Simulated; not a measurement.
## SrCa: enthalpy against pressure

SrCa, P-6m2, a = 4.091 Å, c = 6.709 Å. The structure is a Materials Project entry; whether it is the stable form wasn't checked. The program: PBE, PAW, 420 eV, Γ-centred 12×12×6 mesh on 2 atoms, Gaussian smearing 0.10 eV; no spin polarisation. Cell and atoms are relaxed at each pressure, and no other structure is tried, so the rows at high pressure may lie past a change of phase. y is the enthalpy over the state at zero pressure; there V0 = 48.625 Å³/atom. The pressures are the targets, met within 0.04 GPa.

```
P (GPa) y (eV/atom)
    0.0       0.0000
    3.0       0.8330
    8.0       1.9950
   15.0            ?
   30.0       5.7732
   60.0       9.4043
```

Task: Fit y = c1 P + c2 P² + c3 P³ to the other rows, say what c1 and c2 mean, and predict the missing value.

Result: Least squares on the rows shown. y = 0.27934 P − 0.0037526 P² + 2.8488×10⁻⁵ P³. Since dH/dP = V, c1 is V0: 0.27934 eV/GPa × 160.2 = 44.750 Å³ against 48.625; c2 = −V0/(2B0) gives B0 = 37 GPa, where a Birch–Murnaghan fit to the volumes of the same runs (not shown) gives 13.2 GPa. The volume falls by 66 % over the range, most steeply at the start, which a cubic can't follow: here c1 isn't V0 and c2 doesn't give B0. Above P = −c2/(3 c3) = 44 GPa the cubic's slope, the volume, would rise with pressure, so the form fails there. At P = 15.0 the fit asked for gives 3.4419 eV/atom. The run gave 3.3675 eV/atom, so the fit is 0.0744 eV/atom too high, 0.79 % of the span of the series, against an rms of 0.0157 eV/atom on the fitted rows. With a term in P⁴ added, a fit to the same known rows (none to spare) predicts 3.3186 eV/atom, a smaller miss on the other side.

The mesh isn't the same in all rows (12×12×6, 15×15×8).

Cost: 6 of the runs behind this (inputs of 2 atoms) needed 10 to 74 s of wall time each (median 54 s), on 1 to 2 threads of Intel Xeon 6975P-C (Granite Rapids), where recorded. Of these: PBE cell relaxation, 10 s on 2 threads. Some hosts were shared with other jobs. The program was a development build.
